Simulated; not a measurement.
## What a change of settings does to a run on PIr$_{2}$

The geometry is COD entry 1011371, unchecked; take it as a test cell.

First run: DFT, PBE, all-electron LAPW, scalar-relativistic.

Command: `dft run input.yaml --threads 1 --pin off --max-ram 3072MiB --backend cpu --events-out ev --progress --plain --runs-dir out` The run took about 130 s on 1 thread of a shared machine.

```yaml
crystal:
  lattice:
    - [0.0, 2.7675, 2.7675]
    - [2.7675, 0.0, 2.7675]
    - [2.7675, 2.7675, 0.0]
  atoms:
    - { symbol: P, position: [0.0, 0.0, 0.0] }
    - { symbol: Ir, position: [0.25, 0.25, 0.25] }
    - { symbol: Ir, position: [0.75, 0.75, 0.75] }
kpoints:
  mp_grid: { grid: [11, 11, 11] }
  band_path:
    path:
      - [0.0, 0.0, 0.0]
      - [0.5, 0.0, 0.5]
      - [0.625, 0.25, 0.625]
      - [0.375, 0.375, 0.75]
      - [0.0, 0.0, 0.0]
      - [0.5, 0.5, 0.5]
      - [0.5, 0.25, 0.75]
      - [0.5, 0.0, 0.5]
    npoints: 14
scf:
  occupations: { method: fermi_dirac, width: 0.05 }
hamiltonian:
  xc: pbe
  pseudopotentials: { kind: all_electron, lapw: { basis_error: 0.001 } }
output:
  forces: true
  stress: true
  eigenvalues: true
  fatbands: true
  populations: true
  dos: { projected: true, de: 0.2, e_range: [-14, 8] }
```

Result: converged; pressure 8.25 GPa; 10 SCF iterations.

Spin polarisation is left out, and whether a magnetic state lies lower isn't shown here.

Spin–orbit coupling is left out, though it moves levels of the heavy atoms by tenths of an eV or more.

A second run of a changed input logged this at its end:

```
--- Band table (eV) ---
  k-point 0: bands = ["-257.8206", "-257.8206", "-257.8206", "-257.8206", "-257.8206", "-257.8206", "-257.7866", "-257.7866", "-257.7866", "-257.7866", "-143.1677", "-93.6604", "-93.6604", "-93.6604", "-65.3619", "-65.3065", "-29.5269", "-29.5252", "-29.5047", "-29.5047", "-29.5047", "-29.5020", "-29.5020", "-29.5020", "-29.4870", "-29.4870", "-29.4870", "-29.4838", "-29.4838", "-29.4838", "-22.6315", "-22.6315", "-22.6315", "-22.3305", "-22.3305", "-22.3305", "10.8764", "17.9973", "17.9973", "17.9973", "19.9222", "19.9222", "25.5373", "25.5373", "25.5373", "25.7965", "27.9116", "27.9116", "30.1392", "30.1392", "30.1392", "30.5380", "30.5380", "30.5380", "37.5027", "38.7593", "38.7593"]
--- Löwdin populations: 3 sites ---
  site symbol       q [e]
     0      P     14.1583
     1     Ir     77.1920
     2     Ir     77.1920
  spilling = 0.002708 (of n_electrons = 169.000000)
```

Problem. What was wrong with the input?

Solution. One k-point for a small cell, by this change (others could give a like log):
```diff
@@ -9,5 +9,5 @@
     - { symbol: Ir, position: [0.75, 0.75, 0.75] }
 kpoints:
-  mp_grid: { grid: [11, 11, 11] }
+  mp_grid: { grid: [1, 1, 1] }
   band_path:
     path:
@@ -23,4 +23,5 @@
 scf:
   occupations: { method: fermi_dirac, width: 0.05 }
+  max_iter: 100
 hamiltonian:
   xc: pbe
@@ -30,6 +31,4 @@
   stress: true
   eigenvalues: true
-  fatbands: true
   populations: true
-  dos: { projected: true, de: 0.2, e_range: [-14, 8] }
```
